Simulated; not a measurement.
K₂CaC₂O₆ — ³⁹K nuclear quadrupole resonance

Cell: a COD entry, ions relaxed with PBE at fixed cell.

Space group R-3m:H (No. 166); a = 5.3870, c = 18.1600 Å, γ = 120.00°.

```csv
site,Wyckoff,site symmetry,x,y,z
K,6c,3m,0.0000,0.0000,0.2093
Ca,3a,-3m,0.0000,0.0000,0.0000
C,6c,3m,0.0000,0.0000,0.5879
O,18h,.m,0.1389,0.8611,0.5874
```

One atom of each set is listed; the run and its k-mesh use a cell of 11 atoms with edges of 6.81, 6.81, 6.81 Å.

The numbers come from a DFT calculation (PBE, plane waves and PAW, scalar-relativistic, 420 eV cutoff, Γ-centred 5×5×5 k-points, Fermi–Dirac smearing 0.02 eV).

³⁹K: I = 3/2, Q = 60.30 mb (year-2017 value). Static lattice, zero field.

(1) Predict the zero-field ³⁹K lines of each site.

(2) And for K-41 (I = 3/2, Q = 73.40 mb) on K?

Answers

(1) For I = 3/2 there is one line, ν = (|C_Q|/2)(1 + η²/3)^½.

```
site  atoms  V_zz (10²¹ V/m²)  C_Q (MHz)     η  line frequencies (MHz)
   K      2              2.18       3.17  0.00                    1.59
```

(2) C_Q scales with Q to 3.86 MHz, with lines at 1.93 MHz.

An axis of threefold or higher order runs through K, so V_zz lies along it and η is zero.

The relaxation (8 steps) took 52 s of wall time (52 s of CPU time) and 0.51 GiB at its peak, on 1 thread of Arm Neoverse V1 (aarch64; 8 cores open to the job, memory cap 2.5 GiB, no GPU), a shared host with a load of 0.7 a core.
